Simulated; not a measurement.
# Phonons of SnSb

Level of theory: DFT, PBEsol, scalar-relativistic, no spin polarisation; plane waves to 420 eV with PAW datasets, Gaussian smearing of 0.15 eV; PAW files: the program's generated set soft_2.

```yaml
crystal:
  lattice:
    - [2.14227, 1.23684, 3.55228]
    - [-2.14227, 1.23684, 3.55228]
    - [0.00000, -2.47368, 3.55228]
  atoms:
    - { symbol: Sn, position: [0.00000, 0.00000, 0.00000] }
    - { symbol: Sb, position: [0.50000, 0.50000, 0.50000] }
```

The chain of runs began from a cell as deposited in COD, expanded in volume.

Force constants come from finite displacements in a 2×2×2 supercell (the unit cell's 10×10×10 k-mesh, folded to it); the long-range dipole term is not included. Points in reciprocal vectors of this cell: Γ = (0.000, 0.000, 0.000), T = (0.500, 0.500, 0.500), H2 = (0.753, 0.247, 0.500), H0 = (0.500, -0.247, 0.247), L = (0.500, 0.000, 0.000), S0 = (0.374, -0.374, 0.000), S2 = (0.626, 0.000, 0.374), F = (0.500, 0.000, 0.500).

Frequencies at the named points (cm⁻¹, imaginary ones negative):
```
point                 ω (cm⁻¹)
    Γ           0 0 0 85 90 90
    T    99 99 100 100 112 125
   H2      55 55 80 82 120 120
   H0      55 55 80 82 120 120
    L  102 102 103 103 113 125
   S0     57 59 66 100 106 126
   S2     57 59 66 100 106 126
    F       20 23 36 92 92 127
```

Task: Is the structure dynamically stable along this path, and where does the spectrum end?

Result: Yes: no branch is imaginary beyond numerical noise. The highest frequency is 127 cm⁻¹, at F. Points that don't fit the supercell are interpolated.

Task: What does the harmonic approximation give for the vibrational free energy, entropy and heat capacity?

Result: Zero-point energy 16.6 meV/atom.
| T (K) | F_vib (meV/atom) | S (J/K per mole of atoms) | C_V (J/K per mole of atoms) |
| --- | --- | --- | --- |
| 100 | 7.3 | 21.5 | 21.6 |
| 200 | -24.1 | 37.5 | 24.0 |
| 300 | -68.3 | 47.3 | 24.5 |
| 400 | -121.2 | 54.4 | 24.7 |
| 500 | -180.6 | 59.9 | 24.8 |
| 600 | -245.1 | 64.5 | 24.8 |
| 700 | -314.0 | 68.3 | 24.9 |
| 800 | -386.5 | 71.6 | 24.9 |
| 900 | -462.3 | 74.5 | 24.9 |
| 1000 | -540.9 | 77.2 | 24.9 |

The highest mode, 127 cm⁻¹, is worth 180 K. At 300 K the heat capacity has reached 98 % of the classical limit 3R = 24.9 J/K per mole of atoms, since all modes lie under k_BT.

The crystal is a metal or nearly so; low and unstable modes depend on mesh and smearing.

It ran for 36 s on 4 threads of AMD EPYC 9R45 96-Core Processor (Zen 5), with other jobs on the host, peak memory 3.1 GiB.

Scalar-relativistic only: spin–orbit splittings of the heavy atoms' levels are missing.
